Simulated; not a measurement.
GeH4 on a (110) slab of Ge (Fd-3m (No. 227)), 4 planes, outer planes Ge (top) and Ge (bottom), 1 a cell of 45.9 Å², relaxed and still whole (its atoms last):

```yaml
crystal:
  lattice:
    - [8.06015, 0.00000, 0.00000]
    - [0.00000, 5.69938, 0.00000]
    - [0.00000, 0.00000, 26.38141]
  atoms:
    - { symbol: Ge, position: [0.25000, 0.00000, 0.30324] }
    - { symbol: Ge, position: [0.75000, 0.00000, 0.30324] }
    - { symbol: Ge, position: [0.50000, 0.25000, 0.30324] }
    - { symbol: Ge, position: [0.00000, 0.25000, 0.30324] }
    - { symbol: Ge, position: [0.50000, 0.50000, 0.37962] }
    - { symbol: Ge, position: [0.00000, 0.50000, 0.37962] }
    - { symbol: Ge, position: [0.75000, 0.75000, 0.37962] }
    - { symbol: Ge, position: [0.25000, 0.75000, 0.37962] }
    - { symbol: Ge, position: [0.74982, 0.98372, 0.46089] }
    - { symbol: Ge, position: [0.25020, 0.98688, 0.46047] }
    - { symbol: Ge, position: [0.99939, 0.24046, 0.45474] }
    - { symbol: Ge, position: [0.50057, 0.24065, 0.45575] }
    - { symbol: Ge, position: [0.99874, 0.55916, 0.51826] }
    - { symbol: Ge, position: [0.50074, 0.55741, 0.51854] }
    - { symbol: Ge, position: [0.25145, 0.78354, 0.54516] }
    - { symbol: Ge, position: [0.74790, 0.78551, 0.54667] }
    - { symbol: Ge, position: [0.06447, 0.24484, 0.63268] }
    - { symbol: H, position: [0.25311, 0.27859, 0.63428] }
    - { symbol: H, position: [0.97723, 0.43550, 0.66423] }
    - { symbol: H, position: [0.01315, 0.99871, 0.65031] }
    - { symbol: H, position: [0.00642, 0.27812, 0.57645] }
```

Level of theory: DFT PBE+D3(BJ), scalar-relativistic, plane waves, PAW. Plane waves to 420 eV, a k mesh through Γ of 3×4×1 on the computed 21-atom cell and Gaussian smearing (0.10 eV); no spin polarisation. A dipole correction removes the field between periodic images along c.

It binds with 0.65 eV a molecule against the clean slab and the free molecule (no zero-point or thermal terms); its shortest contact is H–Ge 2.22 Å. Take first-order desorption with no barrier to adsorption, no reaction on the face and an assumed prefactor of 10^13 s⁻¹.

Task: How long does a molecule stay at 473 K?

Result: τ = ν⁻¹·exp(E/k_BT) with k_BT = 0.0408 eV: E/k_BT = 15.9, so τ ≈ 8×10^-7 s. At about one hit a site a second (10⁻⁶ mbar) the coverage is near τ × 1 s⁻¹, so a layer needs roughly 1×10^0 mbar.

Task: Where does its peak lie in a desorption experiment heated at 2 K/s?

Result: The peak obeys E/(k_B·T_p²) = (ν/β)·exp(−E/k_BT_p). Solving gives T_p ≈ 241 K (E/k_BT_p = 31.3). An error of 0.1 eV in E moves it by about 37 K, and larger molecules have larger prefactors, which lowers it.

Task: Is this physisorption or chemisorption?

Result: The tightest contact, H–Ge 2.22 Å, is 1.47 times the sum of covalent radii, and deformation and lateral interaction add up to -0.29 eV; about 0.01 e cross the plane between them. This is physisorption.

The clean reference is an ideal cut relaxed in this small cell. Real faces with dangling bonds reconstruct or are passivated, and a lower clean face would weaken the binding, shorten τ and lower T_p.

The molecule may also break up before it leaves, which wasn't tried.

Wall times, where recorded: PBE+D3(BJ) cell relaxation (2 atoms), 4.9 s; PBE+D3(BJ) single point (3 runs, 5 to 21 atoms), 2.5 to 18 s each; PBE+D3(BJ) relaxation (5 runs, 5 to 21 atoms), 13 s to 15 min each. They ran on 4 threads of various Arm Neoverse and Intel Xeon processors. Launch command of the longest: `dft run input.yaml --threads 4 --pin off --max-ram 10240MiB --backend cpu --events-out ev --progress --plain --runs-dir out`. This isn't a like-for-like benchmark. The hosts were shared, and the program was a development build.
